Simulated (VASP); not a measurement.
The system is LaMg.

```
CELL_PARAMETERS angstrom
3.96500 0.00000 0.00000
0.00000 3.96500 0.00000
0.00000 0.00000 3.96500
ATOMIC_POSITIONS crystal
La 0.50000 0.50000 0.50000
Mg 0.00000 0.00000 0.00000
```

* Program: VASP 6.6.1
* Task: relaxation of cell and atoms
* Functional: PBEsol
* Potentials or basis: VASP PAW PBE potentials, release 64 (La, Mg)
* Cutoff: 600 eV
* k mesh: 10 × 10 × 10
* Occupations: gaussian, width 0.1 eV
* Spin: no spin polarisation

At the start: pressure -1.5 GPa; volume 31.17 Å³/atom.

Q: How do energy, volume and symmetry change on relaxing?

A: Over 7 steps the energy falls by 6.9 meV/atom and the volume is 29.83 Å³/atom (-4.3 %); space group Pm-3m (No. 221, to 0.05 Å).

The path:
| step | energy change (eV) | largest force (eV/Å) | pressure (GPa) | volume (Å³) |
| --- | --- | --- | --- | --- |
| 1 | 0.0000 | 0.0000 | -1.55 | 62.33 |
| 2 | -0.0137 | 0.0000 | -0.04 | 59.66 |
| 3 | -0.0137 | 0.0000 | 0.09 | 59.59 |
| 4 | -0.0137 | 0.0000 | -0.11 | 59.74 |
| 5 | -0.0137 | 0.0000 | 0.12 | 59.63 |
| 6 | -0.0137 | 0.0000 | -0.13 | 59.68 |
| 7 | -0.0137 | 0.0000 | 0.00 | 59.65 |

Final structure:
```yaml
crystal:
  lattice:
    - [3.90728, 0.00000, 0.00000]
    - [0.00000, 3.90728, 0.00000]
    - [0.00000, 0.00000, 3.90728]
  atoms:
    - { symbol: La, position: [0.50000, 0.50000, 0.50000] }
    - { symbol: Mg, position: [0.00000, 0.00000, 0.00000] }
```

Caveat: the PAW data sets were made with another functional, which shifts forces and pressure a little.

The PBEsol cell relaxation behind this (2 atoms in its input) needed 6.5 min on one MPI rank of AMD EPYC 7R43 (Zen 3). Command: `mpirun -np 1 vasp_std > vasp.out`. The host was shared, so the time is rough.
